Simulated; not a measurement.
Input and command of a plane-wave DFT calculation:

```yaml
crystal:
  lattice:
    - [-2.1235, 2.1235, 4.015]
    - [2.1235, -2.1235, 4.015]
    - [2.1235, 2.1235, -4.015]
  atoms:
    - { symbol: Pb, position: [0.0, 0.0, 0.0] }
    - { symbol: F, position: [0.245, 0.245, 0.0] }
    - { symbol: F, position: [0.755, 0.755, 0.0] }
    - { symbol: F, position: [0.5, 0.0, 0.5] }
    - { symbol: F, position: [0.0, 0.5, 0.5] }
basis:
  ecutwfc: 420
kpoints:
  mp_grid: { grid: [10, 10, 10] }
hamiltonian:
  xc: pbe
  dispersion: d3bj
scf:
  occupations: { method: gaussian, width: 0.02 }
output:
  forces: true
  stress: true
  eigenvalues: true
  write_density: true
  write_potential: true
  elf: true
  volumetric_format: npy
relax:
  adjacent_minimum: "off"
  f_tol: 0.005
  max_steps: 80
  cell: { stress_tol: 0.05 }
```

```bash
dft run input.yaml --threads 4 --pin off --max-ram 9216MiB --backend cpu --events-out ev --progress --plain --runs-dir out
```

Processor: Arm Neoverse V1, 4 threads, on a host shared with other jobs.

Problem. Estimate time, memory and problem size.

Solution. About 36 s on 4 threads of Arm Neoverse V1, on a shared host, peak memory 0.51 GiB. It solves 26 bands at 102 k points (the mesh reduced by the symmetry that the task leaves, which can be less than the crystal's) with about 1541 plane waves (on the last cell), in 61 SCF iterations over 10 ionic steps.
